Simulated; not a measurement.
Runs of the program on EuO. Symmetry: Fm-3m, No. 225, cubic system. The conventional cell has a = 5.144 Å, b = 5.144 Å, c = 5.144 Å, α = 90.00°, β = 90.00°, γ = 90.00°. Eu (site symmetry m-3m) has 6 O at 2.57 Å as nearest neighbours. O (site symmetry m-3m) has 6 Eu at 2.57 Å as nearest neighbours.

```csv
task,level,spin,cell,k mesh,cutoff (eV),smearing,points for each segment of the path,gap on the mesh (eV),pressure (GPa),moment (μB)
single point,PBE,"collinear, ferromagnetic start",as given,9 × 9 × 9,420,gaussian 0.018 eV,-,none,-4.1,6.98
single point,PBE,"collinear, ferromagnetic start",as given,9 × 9 × 9,420,gaussian 0.017 eV,-,none,-4.1,6.98
single point,PBE,"collinear, ferromagnetic start",as given,9 × 9 × 9,420,gaussian 0.026 eV,-,none,-4.1,6.98
single point,PBE,"collinear, ferromagnetic start",as given,9 × 9 × 9,420,gaussian 0.021 eV,-,none,-4.1,6.98
single point,PBE,"collinear, ferromagnetic start",as given,9 × 9 × 9,420,gaussian 0.025 eV,-,none,-4.1,6.98
single point,PBE,"collinear, ferromagnetic start",as given,9 × 9 × 9,420,gaussian 0.019 eV,-,none,-4.1,6.98
band structure,r2SCAN,"non-collinear, ferromagnetic start, SOC",as given,7 × 7 × 7,500,fermi-dirac 0.05 eV,14,none,-5.7,(a)
relaxation of cell and atoms,BLYP,"collinear, ferromagnetic start",relaxed,9 × 9 × 9,420,fermi-dirac 0.05 eV,-,none,0.0,6.95
```

Alike in all rows: potentials or basis built-in PAW.

Question: Fill in the values left out.

Answer: (a) 6.94.

Caveats: a cell with one magnetic atom can't hold antiferromagnetic order, which such compounds often take; without U or exact exchange the f levels are misplaced, which can close gaps and shift moments and volumes; spin-orbit coupling is left out, which moves the levels of the heavy elements (some runs); the PAW data sets come from PBE, with cores solved anew for the run's functional, which leaves a small shift of forces and pressure (some runs); the magnetic or orbital state may not be the lowest (some runs); the plane-wave basis is chosen anew once the cell has moved, so the energies of steps on either side of that aren't comparable (some runs).

A k mesh can miss the band edges, and rows without SOC leave out spin-orbit coupling on Eu.

A gap of «none» marks a metal or a gap under the smearing width.

Wall-clock times with 2 atoms in the input: PBE single point (6 runs), 2.2 to 2.6 s each; BLYP cell relaxation, 3.6 s; r2SCAN band structure with spin-orbit coupling, 54 s. They ran on 2 threads of Arm Neoverse V2. Launch command: `dft run input.yaml --threads 2 --pin off --max-ram 5632MiB --backend cpu --events-out ev --progress --plain --runs-dir out`. This isn't a like-for-like benchmark. The hosts were shared with other jobs. The program was a development build.
